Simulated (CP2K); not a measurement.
# CuPd (Skaergaardite) under changes of volume

One of the cells (13.339 Å³/atom); the others are scaled copies at fixed shape and fractional positions:

```
Pd Cu
1.0
     2.98800    0.00000    0.00000
     0.00000    2.98800    0.00000
     0.00000    0.00000    2.98800
Pd Cu
1 1
Direct
  0.50000 0.50000 0.50000
  0.00000 0.00000 0.00000
```

```yaml
Program: CP2K 2026.2
Functional: LDA
Potentials_or_basis: GTH_POTENTIALS Pd GTH-PADE-q18, Cu GTH-PADE-q11; TZVP-MOLOPT-PBE-GTH basis
Density_cutoff: 6803 eV
k_mesh: 9 × 9 × 9
Occupations: fermi-dirac, width 0.01 eV
Spin: no spin polarisation
```

| volume (Å³/atom) | energy over the lowest point (meV/atom) | pressure (GPa) |
| --- | --- | --- |
| 12.538 | 0.00 | -0.3 |
| 12.805 | 4.13 | -4.8 |
| 13.072 | 15.31 | -8.6 |
| 13.339 | ? | ? |
| 13.605 | 54.87 | -14.9 |
| 13.872 | 81.93 | -17.5 |
| 14.139 | 112.96 | -19.7 |

Question: What does the run at 13.339 Å³/atom give?

Answer: Energy over the lowest point 32.43 meV/atom; pressure -12.0 GPa.

Worked out: A Birch-Murnaghan fit of order 3 (a polynomial in V^(-2/3)) to the other rows has its minimum at 12.53 Å³/atom, just outside them, with B0 = V·E''(V) = 226 GPa and B' = 5.4. It gives 32.49 meV/atom at 13.339 Å³/atom, against the run's 32.43, and -dE/dV = -12.0 GPa, against -12.0.

Energies are extrapolated to zero smearing.

Caveats: the basis of atomic orbitals isn't converged, which shifts pressures, moduli and gaps.

Timing: 7 timed runs behind this (LDA single point; inputs of 2 atoms) took 85 s to 2.3 min of wall time each (median 1.9 min), on one thread of AMD EPYC 7R43 (Zen 3). Launch command: `OMP_NUM_THREADS=1 cp2k.psmp -i cupd_eos.inp -o cupd_eos.out`. The hosts were shared with other jobs, which can slow a run.
